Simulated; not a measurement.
MnAu under changes of volume

One of the cells (16.827 Å³/atom); the others are scaled copies at fixed shape and fractional positions:

```
CELL_PARAMETERS angstrom
3.18872 0.00000 0.00000
0.00000 3.18872 0.00000
0.00000 0.00000 3.30986
ATOMIC_POSITIONS crystal
Au 0.00000 0.00000 0.00000
Mn 0.50000 0.50000 0.50000
```

The cell comes from a database or a generator and needn't be the stable form of this composition.

| Property | Result |
| --- | --- |
| Program | unnamed code |
| Functional | r2SCAN |
| Potentials or basis | all-electron LAPW, scalar-relativistic |
| Cutoff | 248 eV (chosen from the basis error) |
| Basis error allowed | 0.001 eV/atom |
| k mesh | 8 × 8 × 8 |
| Occupations | fermi-dirac, width 0.05 eV |
| Spin | collinear spin, ferromagnetic start |
| Starting moments | [0.0, 4.0] μB |

```csv
volume (Å³/atom),energy over the lowest point (meV/atom),pressure (GPa),moment (μB per cell)
15.818,15.37,6.7,4.28
16.154,4.51,3.6,4.30
16.491,0.00,0.8,4.32
16.827,?,?,?
17.164,7.04,-3.9,4.37
17.500,17.24,-5.8,4.39
17.837,31.17,-7.4,4.41
```

Q: What does the run at 16.827 Å³/atom give?

A: Energy over the lowest point 1.09 meV/atom; pressure -1.7 GPa; moment 4.34 μB per cell.

Worked out: A Birch-Murnaghan fit of order 3 (a polynomial in V^(-2/3)) to the other rows has its minimum at 16.59 Å³/atom with B0 = V·E''(V) = 126 GPa and B' = 5.7 at fixed shape and positions, which overstates the stiffness. It gives 1.08 meV/atom at 16.827 Å³/atom, against the run's 1.09, and -dE/dV = -1.7 GPa, against -1.7. A straight line through the other rows of the moment, of slope 0.0658 μB per Å³/atom, gives 4.34 μB, against the run's 4.34.

Energies are extrapolated to zero smearing.

Time and hardware: 7 timed runs behind this (r2SCAN single point; inputs of 2 atoms) took 30 to 38 s of wall time each (median 33 s), on 2 threads of Intel Xeon 6975P-C (Granite Rapids). Launch command: `dft run input.yaml --threads 2 --pin off --max-ram 6144MiB --backend cpu --events-out ev --progress --plain --runs-dir out`. The hosts were shared, so the times are rough. The program was a development build.
